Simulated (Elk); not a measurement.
**Rb: levels along high-symmetry lines**

```
CELL_PARAMETERS angstrom
-2.53413 2.53413 3.72485
2.53413 -2.53413 3.72485
2.53413 2.53413 -3.72485
ATOMIC_POSITIONS crystal
Rb 0.00000 0.00000 0.00000
```

The cell is the one relaxed in the Materials Project (mp-975519), not relaxed further here; entries there can be hypothetical.

Theory: DFT, TB-mBJ exchange potential with LDA correlation, all-electron APW+lo, Dirac cores, scalar-relativistic bands in Elk 11.2.3 with local patches.

Sampling and basis: a Γ-centred 8×8×8 k mesh, Fermi–Dirac smearing of 0.0272 eV, R·Kmax = 8 on the mean sphere radius, lmax = 10, no spin polarisation; local orbitals for empty d or f shells were added to the species files; no run of a second program bears this one out, and levels, gaps and moments can depend on Elk's basis and start.

Points in fractions of the reciprocal vectors of this cell: Γ (0, 0, 0), X (0, 0, 0.5), P (0.25, 0.25, 0.25), N (0, 0.5, 0), M (0.5, 0.5, -0.5), S (0.366, 0.634, -0.366), S0 (-0.366, 0.366, 0.366). The path joins them by straight lines in the order Γ–X–P–N–Γ–M–S–S0–Γ; legs that retrace an earlier one aren't tabulated. Energies are in eV from the Fermi level.

Q: Metal or insulator at this level of theory?

A: No gap opens: metallic or semimetallic.

Q: Tabulate bands 2 to 8, counted from the lowest band of the run, along the path.

A: 
```csv
k (1/Å),point,band 2,band 3,band 4,band 5,band 6,band 7,band 8
0.00,Γ,-13.83,-13.83,-13.83,-1.84,3.07,3.21,3.21
0.22,,-13.84,-13.83,-13.83,-1.61,2.85,3.16,3.26
0.44,,-13.86,-13.84,-13.84,-0.97,2.26,2.92,3.43
0.66,,-13.88,-13.85,-13.85,-0.02,1.83,2.09,3.90
0.88,X,-13.89,-13.86,-13.85,0.69,1.59,1.69,4.17
1.02,,-13.89,-13.86,-13.85,0.78,1.59,1.67,3.35
1.16,,-13.88,-13.87,-13.85,1.03,1.59,1.64,2.57
1.30,P,-13.88,-13.88,-13.85,1.23,1.61,1.61,2.19
1.50,,-13.88,-13.87,-13.85,0.94,1.04,2.00,2.92
1.71,,-13.89,-13.85,-13.84,0.32,0.88,2.68,3.07
1.92,N,-13.90,-13.84,-13.83,0.10,0.83,2.92,3.11
2.11,,-13.89,-13.84,-13.83,-0.49,1.43,3.00,3.18
2.29,,-13.86,-13.83,-13.83,-1.20,2.19,3.16,3.32
2.48,,-13.84,-13.83,-13.83,-1.67,2.84,3.18,3.28
2.67,Γ,-13.83,-13.83,-13.83,-1.84,3.07,3.21,3.21
2.88,,-13.84,-13.83,-13.83,-1.63,2.78,3.30,3.30
3.09,,-13.86,-13.84,-13.84,-1.03,2.27,2.75,3.58
3.30,,-13.88,-13.85,-13.85,-0.15,1.89,1.93,4.06
3.51,M,-13.89,-13.85,-13.85,0.55,1.37,1.76,4.21
3.68,,-13.89,-13.86,-13.85,0.69,1.38,1.69,3.54
3.84,S,-13.88,-13.87,-13.84,1.06,1.23,1.44,3.38
4.05,,-13.89,-13.86,-13.84,0.58,0.95,2.14,3.40
4.25,,-13.89,-13.84,-13.84,0.16,0.85,2.80,3.14
4.46,,-13.89,-13.84,-13.84,0.16,0.85,2.80,3.14
4.66,,-13.89,-13.86,-13.84,0.58,0.95,2.14,3.40
4.86,S0,-13.88,-13.87,-13.84,1.06,1.23,1.44,3.38
5.09,,-13.88,-13.86,-13.84,0.11,1.65,1.84,3.47
5.32,,-13.87,-13.84,-13.83,-0.91,2.11,2.67,3.59
5.54,,-13.84,-13.83,-13.83,-1.60,2.77,3.10,3.34
5.77,Γ,-13.83,-13.83,-13.83,-1.84,3.07,3.21,3.21
```

The Elk run behind this took 67 s of wall time on one thread of Arm Neoverse N1. Command: `OMP_NUM_THREADS=1 elk`. The host was shared with other jobs, which can slow a run.
